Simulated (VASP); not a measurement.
A calculation with VASP 6.6.1 of CaZn5 (ASE script, Cartesian positions):

File run.py:

```python
from ase.calculators.vasp import Vasp
from ase.dft.bandgap import bandgap
from ase.io import read

atoms = read('CaZn5.xyz')
calc = Vasp(
    directory='calc',
    xc='pbesol',
    pp='PBE',
    setups='recommended',
    prec='Accurate',
    encut=520,
    ediff=1e-06,
    ismear=0,
    sigma=0.1,
    lreal=False,
    lasph=True,
    nelm=80,
    algo='Normal',
    isif=2,
    lwave=False,
    lcharg=False,
    kpts=[6, 6, 6],
    gamma=True,
    nbands=44,
)
atoms.calc = calc

print('energy (eV):', atoms.get_potential_energy())
print('free energy (eV):', atoms.get_potential_energy(force_consistent=True))
print('forces (eV/A):')
print(atoms.get_forces())
print('stress (eV/A^3, Voigt):', atoms.get_stress())
print('Fermi level (eV):', calc.get_fermi_level())
gap, top, bottom = bandgap(calc)
print('band gap (eV):', gap, 'from (spin, k, band)', top, 'to', bottom)
```

The input CaZn5.xyz:

```xyz
6
Lattice="5.3070165992 0.0000000000 0.0000000000 -2.6535082996 4.5960111932 0.0000000000 0.0000000000 0.0000000000 4.1944531300" Properties=species:S:1:pos:R:3 pbc="T T T"
Zn     2.6535082999      1.5320037309      0.0000000000
Zn    -0.0000000003      3.0640074623      0.0000000000
Zn    -1.3267541498      2.2980055966      2.0972265650
Zn     1.3267541498      2.2980055966      2.0972265650
Zn     2.6535082996      0.0000000000      2.0972265650
Ca     0.0000000000      0.0000000000      0.0000000000
```

Potentials or basis: VASP PAW PBE potentials, release 64 (Zn, Ca_sv).

Command:

```bash
$ python run.py
```

The cell comes from a database or a generator and needn't be the stable form of this composition.

Write the same calculation in another form: native input, structure from a POSCAR.

As run:

The input INCAR:

```
SYSTEM = CaZn5
PREC     = Accurate       ! precision mode
ENCUT    = 520            ! plane-wave cutoff, eV
EDIFF    = 1E-7           ! SCF threshold, eV
ISMEAR   = 0              ! smearing method
SIGMA    = 0.1            ! smearing width, eV
LREAL    = .FALSE.        ! projectors in reciprocal space
LASPH    = .TRUE.         ! aspherical terms in the spheres
NELM     = 100            ! most SCF steps
ALGO     = Normal         ! electronic algorithm
ISIF     = 2              ! what is computed and relaxed
LWAVE    = .FALSE.        ! write WAVECAR
LCHARG   = .FALSE.        ! write CHGCAR
GGA      = PS             ! functional
```

KPOINTS

```
Automatic mesh
0
G
  6 6 6
  0 0 0
```

Contents of POSCAR:

```
CaZn5
5.307
    1.000003127793      0.000000000000      0.000000000000
   -0.500001563897      0.866028112531      0.000000000000
    0.000000000000      0.000000000000      0.790362376107
Zn Ca
5 1
Direct
    0.6666666667      0.3333333333      0.0000000000
    0.3333333333      0.6666666667      0.0000000000
    0.0000000000      0.5000000000      0.5000000000
    0.5000000000      0.5000000000      0.5000000000
    0.5000000000      0.0000000000      0.5000000000
    0.0000000000      0.0000000000      0.0000000000
```

Potentials or basis: VASP PAW PBE potentials, release 64 (Zn, Ca_sv).

Launch:

```bash
$ cat potpaw_PBE.64/Zn/POTCAR potpaw_PBE.64/Ca_sv/POTCAR > POTCAR
$ mpirun -np 1 vasp_std > vasp.out
```

Both were run:

|  | ASE script, Cartesian positions | native input, structure from a POSCAR |
| --- | --- | --- |
| Pressure | -1.1 GPa | -1.1 GPa |
| Band gap on the k mesh | none (metal or under the smearing width) | none (metal or under the smearing width) |

Keys that steer only the numerical path or the files written may differ.

Caveat: the PAW data sets were made with another functional, which shifts forces and pressure a little.

Cost: of two timed runs behind this (PBEsol single point; inputs of 6 atoms), the shorter needed 44 s of wall time and the longer 47 s, on one MPI rank of Intel Xeon 6975P-C (Granite Rapids). The hosts were shared with other jobs.
